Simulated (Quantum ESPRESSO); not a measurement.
# CuCl2 (P4/mmm) in Quantum ESPRESSO: single point with PBE

Aim: the single point of CuCl2 with PBE.

Program: Quantum ESPRESSO 7.5. These are calculated values, not measurements. Logs are shortened: lines on timing, memory, paths and dates and some standing lists are left out, and cuts for length are marked.

## 1. The structure

The structure is tetragonal, space group P4/mmm (No. 123). Conventional cell: a = 4.521 Å, b = 4.521 Å, c = 4.318 Å, α = 90.00°, β = 90.00°, γ = 90.00°. Around Cu (site symmetry 4/mmm) lie 4 Cl at 2.26 Å. Around Cl (site symmetry mmm) lie 2 Cu at 2.26 Å.

Measurements of this composition are mostly on another form, of space group No. 12.

## 2. Single point, PBE

The input, run.py:

```python
import numpy as np
from ase.calculators.espresso import Espresso, EspressoProfile
from ase.io import read

atoms = read('CuCl2.cif')

input_data = {
    'control': {'calculation': 'scf', 'prefix': 'pwscf', 'outdir': './tmp', 'tprnfor': True, 'tstress': True, 'disk_io': 'nowf'},
    'system': {'ecutwfc': 55.0, 'ecutrho': 440.0, 'nbnd': 19, 'occupations': 'smearing', 'smearing': 'fd', 'degauss': 0.00367493},
    'electrons': {'conv_thr': 6e-10, 'electron_maxstep': 120, 'mixing_beta': 0.5},
}
pseudopotentials = {'Cl': 'cl_pbe_v1.4.uspp.F.UPF', 'Cu': 'Cu.paw.z_11.ld1.psl.v1.0.0-low.upf'}
profile = EspressoProfile(command='pw.x', pseudo_dir='pseudo')
dft = Espresso(profile=profile, input_data=input_data, pseudopotentials=pseudopotentials, kpts=(6, 6, 6), koffset=(0, 0, 0))
atoms.calc = dft

print(f'energy {atoms.get_potential_energy():.8f} eV')
print('forces (eV/A)')
print(np.round(atoms.get_forces(), 6))
print('stress (eV/A^3, Voigt)')
print(np.round(atoms.get_stress(), 8))
print(f'Fermi level {dft.get_fermi_level():.4f} eV')
```

The input, CuCl2.cif:

```cif
data_CuCl2
_cell_length_a 4.52064800
_cell_length_b 4.52064800
_cell_length_c 4.31771200
_cell_angle_alpha 90.00000000
_cell_angle_beta 90.00000000
_cell_angle_gamma 90.00000000
_space_group_name_H-M_alt 'P1'
_space_group_name_Hall 'P 1'
_space_group_IT_number 1
loop_
_space_group_symop_operation_xyz
'x,y,z'
loop_
_atom_site_label
_atom_site_type_symbol
_atom_site_symmetry_multiplicity
_atom_site_Wyckoff_symbol
_atom_site_fract_x
_atom_site_fract_y
_atom_site_fract_z
_atom_site_occupancy
Cu1 Cu 1 a 0.0000000000 0.0000000000 0.0000000000 1
Cl1 Cl 1 a 0.0000000000 0.5000000000 0.0000000000 1
Cl2 Cl 1 a 0.5000000000 0.0000000000 0.0000000000 1
```

Potentials or basis: SSSP 1.3 efficiency PBE.

Launch:

```sh
$ OMP_NUM_THREADS=1 python run.py
```

Output:

```text
energy -3806.12788967 eV
forces (eV/A)
[[0. 0. 0.]
 [0. 0. 0.]
 [0. 0. 0.]]
stress (eV/A^3, Voigt)
[-0.00167472 -0.00167472 -0.0012184  -0.         -0.         -0.        ]
Fermi level 0.5453 eV
```

espresso.pwi:

```text
&CONTROL
   calculation      = 'scf'
   tstress          = .true.
   tprnfor          = .true.
   outdir           = './tmp'
   prefix           = 'pwscf'
   disk_io          = 'nowf'
   pseudo_dir       = 'pseudo'
/
&SYSTEM
   nbnd             = 19
   ecutwfc          = 55.0
   ecutrho          = 440.0
   occupations      = 'smearing'
   degauss          = 0.00367493
   smearing         = 'fd'
   ntyp             = 2
   nat              = 3
   ibrav            = 0
/
&ELECTRONS
   electron_maxstep = 120
   conv_thr         = 6e-10
   mixing_beta      = 0.5
/
&IONS
/
&CELL
/
&FCP
/
&RISM
/
ATOMIC_SPECIES
Cu 63.546 Cu.paw.z_11.ld1.psl.v1.0.0-low.upf
Cl 35.45 cl_pbe_v1.4.uspp.F.UPF

K_POINTS automatic
6 6 6  0 0 0

CELL_PARAMETERS angstrom
4.52064800000000 0.00000000000000 0.00000000000000
0.00000000000000 4.52064800000000 0.00000000000000
0.00000000000000 0.00000000000000 4.31771200000000

ATOMIC_POSITIONS angstrom
Cu 0.0000000000 0.0000000000 0.0000000000  
Cl 0.0000000000 2.2603240000 0.0000000000  
Cl 2.2603240000 0.0000000000 0.0000000000
```

espresso.pwo:

```text
This program is part of the open-source Quantum ESPRESSO suite
     for quantum simulation of materials; please cite
         "P. Giannozzi et al., J. Phys.:Condens. Matter 21 395502 (2009);
         "P. Giannozzi et al., J. Phys.:Condens. Matter 29 465901 (2017);
         "P. Giannozzi et al., J. Chem. Phys. 152 154105 (2020);
     in publications or presentations arising from this work. More details at

Warning: card &CELL ignored
Warning: card &FCP ignored
Warning: card &RISM ignored

     file Cu.paw.z_11.ld1.psl.v1.0.0-low.upf: wavefunction(s)  4S 3D renormalized
     Message from routine setup:
     using ibrav=0 with symmetry is DISCOURAGED, use correct ibrav instead

     G-vector sticks info
     --------------------
     sticks:   dense  smooth     PW     G-vecs:    dense   smooth      PW
     Sum        2561    1281    373                92951    32831    5281

     Using Slab Decomposition

     bravais-lattice index     =            0
     lattice parameter (alat)  =       8.5428  a.u.
     unit-cell volume          =     595.4587 (a.u.)^3
     number of atoms/cell      =            3
     number of atomic types    =            2
     number of electrons       =        25.00
     number of Kohn-Sham states=           19
     kinetic-energy cutoff     =      55.0000  Ry
     charge density cutoff     =     440.0000  Ry
     scf convergence threshold =      6.0E-10
     mixing beta               =       0.5000
     number of iterations used =            8  plain     mixing
     Exchange-correlation=  SLA  PW   PBX  PBC
                           (   1   4   3   4   0   0   0)

     celldm(1)=   8.542787  celldm(2)=   0.000000  celldm(3)=   0.000000
     celldm(4)=   0.000000  celldm(5)=   0.000000  celldm(6)=   0.000000

     crystal axes: (cart. coord. in units of alat)
               a(1) = (   1.000000   0.000000   0.000000 )
               a(2) = (   0.000000   1.000000   0.000000 )
               a(3) = (   0.000000   0.000000   0.955109 )

     reciprocal axes: (cart. coord. in units 2 pi/alat)
               b(1) = (  1.000000  0.000000  0.000000 )
               b(2) = (  0.000000  1.000000  0.000000 )
               b(3) = (  0.000000  0.000000  1.047001 )

     PseudoPot. # 1 for Cu read from file:
     Cu.paw.z_11.ld1.psl.v1.0.0-low.upf
     Pseudo is Projector augmented-wave + core cor, Zval = 11.0
     Generated using &quot;atomic&quot; code by A. Dal Corso  v.6.3MaX
     Shape of augmentation charge: PSQ
     Using radial grid of 1199 points,  6 beta functions with:
                l(1) =   0
                l(2) =   0
                l(3) =   1
                l(4) =   1
                l(5) =   2
                l(6) =   2
     Q(r) pseudized with 0 coefficients

     PseudoPot. # 2 for Cl read from file:
     cl_pbe_v1.4.uspp.F.UPF
     Pseudo is Ultrasoft + core correction, Zval =  7.0
     Generated by new atomic code, or converted to UPF format
     Using radial grid of  909 points,  6 beta functions with:
                l(1) =   0
                l(2) =   0
                l(3) =   1
                l(4) =   1
                l(5) =   2
                l(6) =   2
     Q(r) pseudized with  8 coefficients,  rinner =    1.300   1.300   1.300
                                                       1.300   1.300

     atomic species   valence    mass     pseudopotential
     Cu               11.00    63.54600     Cu( 1.00)
     Cl                7.00    35.45000     Cl( 1.00)

     16 Sym. Ops., with inversion, found

   Cartesian axes

     site n.     atom                  positions (alat units)
         1        Cu     tau(   1) = (   0.0000000   0.0000000   0.0000000  )
         2        Cl     tau(   2) = (   0.0000000   0.5000000   0.0000000  )
         3        Cl     tau(   3) = (   0.5000000   0.0000000   0.0000000  )

     number of k points=    40  Fermi-Dirac smearing, width (Ry)=  0.0037
                       cart. coord. in units 2pi/alat
        k(    1) = (   0.0000000   0.0000000   0.0000000), wk =   0.0092593
        k(    2) = (   0.0000000   0.0000000   0.1745001), wk =   0.0185185
        k(    3) = (   0.0000000   0.0000000   0.3490003), wk =   0.0185185
        k(    4) = (   0.0000000   0.0000000  -0.5235004), wk =   0.0092593
        k(    5) = (   0.0000000   0.1666667   0.0000000), wk =   0.0370370
        k(    6) = (   0.0000000   0.1666667   0.1745001), wk =   0.0740741
[... 32 lines left out ...]
        k(   39) = (  -0.5000000  -0.5000000   0.3490003), wk =   0.0185185
        k(   40) = (  -0.5000000  -0.5000000  -0.5235004), wk =   0.0092593

     Dense  grid:    92951 G-vectors     FFT dimensions: (  60,  60,  60)

     Smooth grid:    32831 G-vectors     FFT dimensions: (  45,  45,  40)

     Initial potential from superposition of free atoms

     starting charge      24.9998, renormalised to      25.0000

     negative rho (up, down):  3.078E-02 0.000E+00
     Starting wfcs are   17 randomized atomic wfcs +    2 random wfcs

     Self-consistent Calculation

     iteration #  1     ecut=    55.00 Ry     beta= 0.50
     Davidson diagonalization with overlap
     ethr =  1.00E-02,  avg # of iterations =  6.3

     negative rho (up, down):  3.120E-02 0.000E+00
[... 19 lines left out ...]
     total energy              =    -279.74466896 Ry
     estimated scf accuracy    <       0.00251437 Ry

     iteration #  4     ecut=    55.00 Ry     beta= 0.50
     Davidson diagonalization with overlap
     c_bands:  1 eigenvalues not converged
     c_bands:  1 eigenvalues not converged
     ethr =  1.01E-05,  avg # of iterations =  8.5

     negative rho (up, down):  3.003E-02 0.000E+00

     total energy              =    -279.74516327 Ry
     estimated scf accuracy    <       0.00050479 Ry
[... 73 lines left out ...]
     iteration # 13     ecut=    55.00 Ry     beta= 0.50
     Davidson diagonalization with overlap
     ethr =  5.10E-12,  avg # of iterations =  1.1

     negative rho (up, down):  2.998E-02 0.000E+00

     End of self-consistent calculation

          k = 0.0000 0.0000 0.0000 (  4095 PWs)   bands (ev):

   -14.1311 -13.0052  -3.3318  -3.3318  -1.5854  -1.4811  -1.2558  -1.1307
    -1.1307  -0.9977  -0.3218  -0.1835  -0.1835   3.2328   6.8602   9.9549
    10.7973  10.9546  12.0755
[... 81 lines left out ...]
   -13.5804 -13.4157  -4.5066  -2.8544  -2.2960  -2.1317  -1.3537  -1.1465
    -1.0989  -0.9563  -0.1276   0.0256   0.0345   6.2957   7.8929   8.9560
    10.4902  11.4320  12.2549

          k = 0.0000-0.5000-0.5235 (  4112 PWs)   bands (ev):

   -13.5721 -13.4075  -4.4959  -2.8423  -2.2905  -2.1980  -1.4649  -1.1534
    -1.0811  -0.9506  -0.0856  -0.0112   0.0325   6.1749   7.7681   9.1167
    10.5475  11.2156  12.1818

          k = 0.1667 0.1667 0.0000 (  4090 PWs)   bands (ev):
[... 61 lines left out ...]
   -13.5334 -13.4078  -4.6897  -3.3656  -2.6730  -2.1216  -1.7100  -0.7916
    -0.7259  -0.6498   0.0405   0.1132   0.5578   6.0396   7.9568   8.8667
    10.2631  11.1744  11.4863

          k = 0.1667-0.5000-0.5235 (  4092 PWs)   bands (ev):

   -13.5252 -13.3997  -4.6756  -3.3583  -2.6622  -2.1872  -1.7826  -0.7310
    -0.7242  -0.7134  -0.0044   0.1202   0.5774   5.8047   7.9498   8.8474
    10.3541  11.4576  11.9352

          k = 0.3333 0.3333 0.0000 (  4120 PWs)   bands (ev):
[... 37 lines left out ...]
   -13.4352 -13.3919  -5.1934  -3.7436  -3.1366  -2.1026  -1.9948  -0.7029
    -0.4394  -0.1637   0.0535   0.4777   1.7944   5.4780   8.4275   8.6522
     9.5010  10.9591  11.3379

          k = 0.3333-0.5000-0.5235 (  4092 PWs)   bands (ev):

   -13.4273 -13.3839  -5.1748  -3.7409  -3.1225  -2.1655  -2.0588  -0.6495
    -0.4302  -0.2171   0.0095   0.4838   1.8005   5.1234   8.3936   8.5497
     9.6290  11.3026  11.9058

          k =-0.5000-0.5000 0.0000 (  4068 PWs)   bands (ev):

   -13.4072 -13.4072  -5.5209  -3.8226  -3.3578  -1.9112  -1.9112  -0.8261
    -0.4234   0.2189   0.2189   0.7041   2.3408   7.2418   8.3092   8.4531
     8.4531  10.1132  10.1133

          k =-0.5000-0.5000 0.1745 (  4112 PWs)   bands (ev):

   -13.3995 -13.3995  -5.5017  -3.8209  -3.3429  -1.9712  -1.9712  -0.7834
    -0.4153   0.1605   0.1605   0.7089   2.3436   6.2243   8.7165   8.7165
     9.2869   9.5199  10.3898

          k =-0.5000-0.5000 0.3490 (  4104 PWs)   bands (ev):

   -13.3839 -13.3839  -5.4630  -3.8174  -3.3130  -2.0931  -2.0931  -0.6892
    -0.3984   0.0601   0.0601   0.7184   2.3495   5.1872   8.5407   9.1148
     9.1148  10.1858  11.3093

          k =-0.5000-0.5000-0.5235 (  4104 PWs)   bands (ev):

   -13.3760 -13.3760  -5.4434  -3.8157  -3.2978  -2.1547  -2.1547  -0.6370
    -0.3896   0.0168   0.0168   0.7232   2.3524   4.7940   8.1957   9.2579
     9.2579  10.4866  12.1383

     the Fermi energy is     0.5453 ev

!    total energy              =    -279.74526459 Ry
     estimated scf accuracy    <          3.0E-10 Ry
     smearing contrib. (-TS)   =      -0.00205718 Ry
     internal energy E=F+TS    =    -279.74320740 Ry

     The total energy is F=E-TS. E is the sum of the following terms:
     one-electron contribution =    -115.08743640 Ry
     hartree contribution      =      74.81792940 Ry
     xc contribution           =     -63.40313861 Ry
     ewald contribution        =     -86.24599363 Ry
     one-center paw contrib.   =     -89.82456816 Ry

     convergence has been achieved in  13 iterations

     negative rho (up, down):  2.998E-02 0.000E+00

     Forces acting on atoms (cartesian axes, Ry/au):

     atom    1 type  1   force =     0.00000000    0.00000000    0.00000000
     atom    2 type  2   force =     0.00000000    0.00000000    0.00000000
     atom    3 type  2   force =     0.00000000    0.00000000    0.00000000

     Total force =     0.000000     Total SCF correction =     0.000000

     Computing stress (Cartesian axis) and pressure

     negative rho (up, down):  2.998E-02 0.000E+00
          total   stress  (Ry/bohr**3)                   (kbar)     P=        2.44
   0.00001824   0.00000000   0.00000000            2.68        0.00        0.00
   0.00000000   0.00001824   0.00000000            0.00        2.68        0.00
   0.00000000   0.00000000   0.00001327            0.00        0.00        1.95

=------------------------------------------------------------------------------=
   JOB DONE.
=------------------------------------------------------------------------------=
```

Run time: 79 s. Hardware: 1 thread of Arm Neoverse V2, shared host; peak memory 0.4 GiB.

Results:

| Quantity | Value |
| --- | --- |
| Free energy | -3806.1282 eV |
| Pressure | 0.2 GPa |
| Band gap on the k mesh | none (metal or under the smearing width) |

Caveat: this functional lacks dispersion, which binds the layers, so the pressure and a relaxed spacing across them are unreliable; an odd number of electrons without spin polarisation forces a metal; a magnetic or distorted state may lie lower; the run has no spin polarisation; semilocal functionals often make such compounds metallic where correlation or magnetic order opens a gap, which also shifts bond lengths. With open d or f shells a metallic result of PBE can be an artefact of self-interaction; +U or a hybrid may open a gap.
